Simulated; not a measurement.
**VIr at several levels of theory**

One geometry, relaxed with PBE, and single points on it; plane waves with PAW potentials, scalar-relativistic unless the row names spin-orbit coupling. No spin polarisation. Meshes are on the primitive cell of 4 atoms. Gaps are the least over mesh and band path; pressure is positive in compression. Smearing is Gaussian, 0.10 eV.

```
V Ir
1.0
     2.90952   -3.37659    0.00000
     2.90952    3.37659    0.00000
     0.00000    0.00000    2.81268
V Ir
2 2
Direct
  0.29621 0.29621 0.00000
  0.70379 0.70379 0.00000
  0.78419 0.21581 0.50000
  0.21581 0.78419 0.50000
```

```
 level cutoff (eV) k mesh gap (eV) pressure (GPa) rough cost with bands (core-min)
   PBE          420  10×10×14         0             0.0                               1.8
PBEsol          420  10×10×14         0            -9.2                               1.8
```

Spin-orbit coupling is left out except in a row that names it, which matters for the bands of heavy elements.